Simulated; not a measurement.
# In2Se3: tests of the settings

The task here is to estimate one member of a computed series from the others.

Computed with an electronic-structure code (DFT PBE, scalar-relativistic, plane waves, PAW, unless a step's input says otherwise).

1 further run of the same task is left out (set aside as unsound or not needed).

**The structure to begin with**

The structure is triclinic, space group P-1 (No. 2). The conventional cell has a = 3.975 Å, b = 3.976 Å, c = 9.864 Å, α = 89.81°, β = 89.90°, γ = 60.03°. In (site symmetry 1) is surrounded by 6 Se at 2.65 to 2.96 Å. Se (site symmetry -1) has 6 In at 2.96 Å as nearest neighbours. Around Se (site symmetry 1) lie 3 In at 2.65 Å.

Cell or atoms stand a little off a more symmetric structure (P-3m1 at a tolerance of 0.3 Å), so results at this geometry aren't those of that ideal crystal.

As a file:

```cif
data_structure
_symmetry_space_group_name_H-M 'P-1'
_symmetry_Int_Tables_number 2
_cell_length_a 3.9754
_cell_length_b 3.9757
_cell_length_c 9.8641
_cell_angle_alpha 89.810
_cell_angle_beta 89.905
_cell_angle_gamma 60.029
_cell_volume 135.05
loop_
_atom_site_label
_atom_site_type_symbol
_atom_site_symmetry_multiplicity
_atom_site_Wyckoff_symbol
_atom_site_fract_x
_atom_site_fract_y
_atom_site_fract_z
_atom_site_occupancy
In1 In 2 i 0.33315 0.33417 0.81037 1
Se1 Se 1 a 0.00000 0.00000 0.00000 1
Se2 Se 2 i 0.33344 0.33118 0.32365 1
```

Source of the structure: the Materials Project (structure only). It is taken as it stands there.

**The base input**

input.yaml

```yaml
crystal:
  lattice:
    - [3.9754087609, 0.0, 0.0]
    - [1.986098734, 3.4440312671, 0.0]
    - [0.0164400351, 0.028333768, 9.864078364]
  atoms:
    - { symbol: In, position: [0.33315194, 0.33416877, 0.8103707] }
    - { symbol: In, position: [0.66684806, 0.66583123, 0.1896293] }
    - { symbol: Se, position: [0.0, 0.0, 0.0] }
    - { symbol: Se, position: [0.3334388, 0.33118431, 0.32365472] }
    - { symbol: Se, position: [0.6665612, 0.66881569, 0.67634528] }
basis:
  ecutwfc: 420
kpoints:
  mp_grid: { grid: [10, 10, 4] }
hamiltonian:
  xc: pbe
scf:
  occupations: { method: gaussian, width: 0.01 }
output:
  forces: true
  stress: true
  eigenvalues: true
  populations: true
```

It was run beforehand and gave: -5521.0618 eV/atom at zero smearing, pressure 1.82 GPa, largest force 0.238 eV/Å, gap on the mesh 0.25 eV, in 7 SCF cycles and 35 s.

Set-up of the first run:

input.yaml

```yaml
crystal:
  lattice:
    - [3.9754087609, 0.0, 0.0]
    - [1.986098734, 3.4440312671, 0.0]
    - [0.0164400351, 0.028333768, 9.864078364]
  atoms:
    - { symbol: In, position: [0.33315194, 0.33416877, 0.8103707] }
    - { symbol: In, position: [0.66684806, 0.66583123, 0.1896293] }
    - { symbol: Se, position: [0.0, 0.0, 0.0] }
    - { symbol: Se, position: [0.3334388, 0.33118431, 0.32365472] }
    - { symbol: Se, position: [0.6665612, 0.66881569, 0.67634528] }
basis:
  ecutwfc: 420
kpoints:
  mp_grid: { grid: [1, 1, 1] }
hamiltonian:
  xc: pbe
scf:
  occupations: { method: gaussian, width: 0.01 }
output:
  forces: true
  stress: true
  eigenvalues: true
```

On the command line:

```sh
> dft run input.yaml --threads 1 --pin off --max-ram 2560MiB --backend cpu --events-out ev --progress --plain --runs-dir out
```

Among the steps run: K-point mesh set to 1×1×1; K-point mesh set to 2×2×1; K-point mesh: 4×4×1; K-point mesh: 4×4×2; K-point mesh: 6×6×2; K-point mesh set to 8×8×4; K-point mesh: 12×12×4; K-point mesh: 14×14×6; K-point mesh: 16×16×6.

One table of the session follows, with a row left open; its other results are not shown here.

It belongs to the step «What the k-point mesh changes». 

| mesh | ΔE (meV/atom) | pressure (GPa) | largest change of a force component (eV/Å) | gap on the mesh (eV) |
| --- | --- | --- | --- | --- |
| 1×1×1 | ? | ? | ? | ? |
| 2×2×1 | 527 | 5.77 | 0.255 | 0.173 |
| 4×4×1 | 50.5 | 2.24 | 0.107 | 0.355 |
| 4×4×2 | 29.5 | 2.13 | 0.015 | 0.310 |
| 6×6×2 | 3.80 | 1.85 | 0.005 | 0.215 |
| 8×8×4 | 0.65 | 1.82 | 0.001 | 0.230 |
| 10×10×4 | 0.16 | 1.82 | 0.000 | 0.254 |
| 12×12×4 | 0.05 | 1.81 | 0.000 | 0.219 |
| 14×14×6 | 0.01 | 1.81 | 0.000 | 0.219 |
| 16×16×6 | 0.00 | 1.81 | 0.000 | 0.231 |

Q: Estimate the row for 1×1×1 from the others.

The run gave: ΔE (meV/atom): 3571; pressure (GPa): 26.78; largest change of a force component (eV/Å): 1.579; gap on the mesh (eV): 0.669. In the column «ΔE (meV/atom)» it is the highest.

Time and hardware: 10 of the runs behind this (PBE single point; inputs of 5 atoms) needed 0.64 s to 1.9 min of wall time each (median 13 s), on one thread of Intel Xeon 6975P-C (Granite Rapids). The hosts were shared with other jobs. The program was a development build.
